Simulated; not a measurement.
The calculation used DFT PBE, scalar-relativistic, plane waves, PAW.

Plane waves to 420 eV, a k mesh through Γ of 6×6×4 on the computed 4-atom cell and Gaussian smearing (0.02 eV); no spin polarisation.

Structure with the computed forces (eV/Å) in the last three columns:

```xyz
4
Lattice="5.1342 -0.0120 0.0000 -0.0120 5.1810 0.0157 0.0001 0.0236 7.7671" Properties=species:S:1:pos:R:3:forces:R:3 pbc="T T T" pressure_GPa=-0.76
K     0.0012   -0.0227   -0.0235    0.0370    0.0350    0.0620
Cs    2.5755    2.5230    3.9857   -0.0380    0.0560   -0.1560
I     2.6417    2.6020    0.0067   -0.0610   -0.0230    0.0520
Cl   -0.0962    0.0903    3.8139    0.0630   -0.0680    0.0430
```

Stress tensor (GPa, compression positive):

```
-0.77 -0.01  0.00
-0.01 -0.85 -0.01
 0.00 -0.01 -0.65
```

Cost: the PBE single point behind this (4 atoms in its input) took 57 s (wall time) on one thread (processor not recorded). The program was a development build.
